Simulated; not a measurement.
## Tl₂O₃, one structure, two calculations

Cell: a computed structure from the Materials Project (it need not be an observed phase), taken as it stands.

```cif
data_Tl2O3
_symmetry_space_group_name_H-M 'Ia-3'
_symmetry_Int_Tables_number 206
_cell_length_a 10.6173
_cell_length_b 10.6173
_cell_length_c 10.6173
_cell_angle_alpha 90.000
_cell_angle_beta 90.000
_cell_angle_gamma 90.000
loop_
_atom_site_label
_atom_site_type_symbol
_atom_site_symmetry_multiplicity
_atom_site_Wyckoff_symbol
_atom_site_fract_x
_atom_site_fract_y
_atom_site_fract_z
Tl1 Tl 8 a 0.0000 0.5000 0.0000
Tl5 Tl 24 d 0.7500 0.2170 0.0000
O O 48 e 0.4043 0.1384 0.3668
```

One atom of each set is listed; the run and its k-mesh use a cell of 40 atoms with edges of 9.19, 9.19, 9.19 Å.

First run. Computed with an electronic-structure code: DFT, PBE, plane waves and PAW, scalar-relativistic, 420 eV cutoff, Γ-centred 3×3×3 k-points, Fermi–Dirac smearing 0.02 eV.

```json
{"site": "Tl1", "V_zz (10²¹ V/m²)": "16.24", "η": "0.00"}
{"site": "Tl5", "V_zz (10²¹ V/m²)": "12.97", "η": "0.80"}
{"site": "O", "V_zz (10²¹ V/m²)": "3.05", "η": "0.53"}
```

Second run. The same atoms and settings, except that the mesh is 5×5×5 and the Fermi–Dirac smearing is 0.05 eV.

Q: Given the first result, estimate the second.

A: 

| site | V_zz | η | change of V_zz |
| --- | --- | --- | --- |
| Tl1 | 16.24 | 0.00 | 0.00 |
| Tl5 | 12.95 | 0.80 | -0.02 |
| O | 3.06 | 0.52 | +0.01 |

No V_zz moves by more than 0.03.

Spin–orbit coupling is left out, which by the program's warning shifts gradients at and beside heavy atoms such as Tl by some per cent, and by up to a factor of two. Semilocal functionals make gaps too small and can close them, so the real compound need not be a metal.
For the first run: At this cell the principal stresses reach 5 GPa in size with PBE, which can matter for small gradients.
For the second run: At this cell the PBE pressure is 5 GPa, so with PBE the cell would grow if it were relaxed. The entry's cell may itself be off.

Run times: of two timed runs behind this (inputs of 40 atoms), the shorter took 61 s of wall time and the longer 2.5 min, on one thread of Arm Neoverse V2. Launch command: `dft run input.yaml --threads 1 --pin off --max-ram 3072MiB --backend cpu --events-out ev --progress --plain --runs-dir out`. The hosts were shared with other jobs. The program was a development build.
